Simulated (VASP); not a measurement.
A run of VASP 6.6.1:

File INCAR:

```
SYSTEM = TlBr
PREC = Accurate
ENCUT = 520
EDIFF = 1E-6
ISMEAR = 0
SIGMA = 0.05
LREAL = .FALSE.
LASPH = .TRUE.
NELM = 100
ALGO = Fast
ISIF = 2
LWAVE = .FALSE.
LCHARG = .FALSE.
GGA = PE
IVDW = 12
NBANDS = 28
```

File KPOINTS:

```
Automatic mesh
0
G
  6 6 6
  0 0 0
```

Contents of POSCAR:

```
TlBr
1.0
   -3.9791789100      0.0000000000     -3.9791789100
    0.0000000000     -3.9791789100     -3.9791789100
   -3.9791789100     -3.9791789100      0.0000000000
Tl Br
2 2
Direct
    0.0539021469      0.0140515707     -0.0539021469
    0.4859484293      0.4460978531      0.5140515707
    0.1990347118      0.3009652882      0.3009652882
    0.6990347118      0.8009652882      0.8009652882
```

Potentials or basis: VASP PAW PBE potentials, release 64 (Tl_d, Br).

Command:

```bash
$ cat potpaw_PBE.64/Tl_d/POTCAR potpaw_PBE.64/Br/POTCAR > POTCAR
$ mpirun -np 1 vasp_std > vasp.out
```

Hardware: 1 thread of AMD EPYC 9R14 (Zen 4) (shared host).

**Question.** How long does it take, and how much memory?

**Answer.** Wall time 110 s on 1 thread of AMD EPYC 9R14 (Zen 4) (shared host), peak memory 0.31 GiB. Counts: scf iterations 14, k points 46.
